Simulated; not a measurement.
# What a change of settings does to a run on YCu

The cell is the one relaxed in the Materials Project (mp-712), not relaxed further here; entries there can be hypothetical. The listed cell was then made from it by scaling, straining or moving an atom.

First run: DFT, r2SCAN, PAW with the program's default frozen-core files, scalar-relativistic.

Command: `dft run input.yaml --threads 1 --pin off --max-ram 2048MiB --backend cpu --events-out ev --progress --plain --runs-dir out` The run took 20 s on 1 thread of Arm Neoverse V1, on a shared host.

```yaml
crystal:
  lattice:
    - [3.5099871208, 0.0, 0.0]
    - [0.0, 3.5099871208, 0.0]
    - [0.0, 0.0, 3.45811539]
  atoms:
    - { symbol: "Y", position: [0.0, 0.0, 0.0] }
    - { symbol: Cu, position: [0.5, 0.5, 0.5] }
kpoints:
  mp_grid: { grid: [11, 11, 11] }
scf:
  occupations: { method: fermi_dirac, width: 0.03 }
hamiltonian:
  xc: r2scan
  pseudopotentials: { kind: paw }
output:
  forces: true
  stress: true
  eigenvalues: true
  efg: { contact_densities: true }
```

Result: converged; pressure -1.91 GPa; no gap on the k mesh; 9 SCF iterations.

The input is then changed:

```diff
@@ -11,4 +11,6 @@
 scf:
   occupations: { method: fermi_dirac, width: 0.03 }
+  mixing: { preconditioner: none, algorithm: msr1, beta: 0.2 }
+  convergence: { dr2_threshold: 1.0e-05 }
 hamiltonian:
   xc: r2scan
```

Problem. Predict the outcome of the changed run.

Solution. It converged; energy at zero smearing 0.0 meV/atom from the first run; pressure -1.91 GPa; no gap on the k mesh; 7 SCF iterations.
